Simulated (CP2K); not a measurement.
## GaAs in CP2K: the effect of functional

Crystal: GaAs.

```
As Ga
1.0
     3.99359    0.00000    0.00000
    -1.99680    3.45855    0.00000
     0.00000    0.00000    6.58611
As Ga
2 2
Direct
  0.66667 0.33333 0.87402
  0.33333 0.66667 0.37402
  0.66667 0.33333 0.49998
  0.33333 0.66667 0.99998
```

Measurements of this composition are mostly on another form, of space group No. 216.

Alike in all runs:

```yaml
Program: CP2K 2026.2
Task: single point
Potentials_or_basis: POTENTIAL_UZH As GTH-PBE-q5, Ga GTH-PBE-q13; TZVP-MOLOPT-PBE-GTH basis
Density_cutoff: 9184 eV
k_mesh: 8 × 8 × 4
Occupations: fermi-dirac, width 0.05 eV
Spin: no spin polarisation
```

| functional | gap on the mesh (eV) | pressure (GPa) |
| --- | --- | --- |
| LDA | 0.20 | 0.2 |
| PBEsol | 0.32 | 1.2 |
| optB88-vdW | 0.31 | 3.7 |
| vdW-DF2 | ? | ? |
| AM05 | 0.35 | 1.3 |
| r2SCAN | 0.58 | 0.2 |

What does the run with functional vdW-DF2 give?

gap on the mesh 0.35 eV; pressure 8.2 GPa.

Caveats: the potentials were made for another functional, which shifts forces and pressure; the basis of atomic orbitals isn't converged, which shifts pressures, moduli and gaps.

A k mesh can miss the band edges.

Runs at the PBE level aren't shown here.

Wall time of the runs with 4 atoms in the input: LDA single point, 46 s; PBEsol single point, 47 s; AM05 single point, 52 s; optB88-vdW single point, 59 s; vdW-DF2 single point, 60 s; r2SCAN single point, 2.2 min. They ran on one thread of Arm Neoverse V2. Each time covers all that its run computed. The hosts were shared with other jobs, which can slow a run.
